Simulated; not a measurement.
How far is PAW off for Ta?

```
Ta
1.0
     0.00000    2.08591    2.08591
     2.08591    0.00000    2.08591
     2.08591    2.08591    0.00000
Ta
1
Direct
  0.00000 0.00000 0.00000
```

The cell is the one relaxed in the Materials Project (mp-6986), not relaxed further here; entries there can be hypothetical.

Spin polarisation is left out, and whether a magnetic state lies lower isn't shown here.

Spin–orbit coupling is left out, though it moves levels of the heavy atoms by tenths of an eV or more.

Methods: DFT, r2SCAN, PAW with the program's default frozen-core files, scalar-relativistic; DFT, r2SCAN, all-electron PAW with datasets made for the crystal, scalar-relativistic; DFT, r2SCAN, all-electron LAPW, scalar-relativistic.

For PAW: a Γ-centred 14×14×14 k mesh, Fermi–Dirac smearing of 0.08 eV, cutoff 500 eV, no spin polarisation; the PAW files were made with PBE, and the program remakes their frozen cores for this functional. The crystal-made all-electron datasets (AE datasets) take a cutoff of 440 eV at this cell. LAPW targets a basis error of 0.5 meV/atom. The runs share mesh, smearing and spin set-up. Plane-wave (PAW) pressures include the program's estimate of the Pulay term.

Stress and pressure are positive in compression.

Levels count from the Fermi level.

```
                      quantity     PAW  AE datasets    LAPW
                pressure (GPa)    5.36         5.30    5.29
highest filled level at X (eV)  -3.710       -3.711  -3.711
  lowest empty level at X (eV)   3.046        3.049   3.049
highest filled level at L (eV)  -4.983       -4.987  -4.987
  lowest empty level at L (eV)   0.294        0.291   0.291
highest filled level at U (eV)  -2.608       -2.607  -2.607
  lowest empty level at U (eV)   0.412        0.415   0.415
```

PAW's pressure differs from the LAPW value by +0.08 GPa. Datasets made for the crystal and LAPW share parts of one code, so their agreement isn't an independent check.

Cost: 3 timed runs behind this took 19 to 31 s of wall time each, on one thread (processor not recorded). Launch command: `dft run input.yaml --threads 1 --pin off --max-ram 2048MiB --backend cpu --events-out ev --progress --plain --runs-dir out`. The program was a development build.
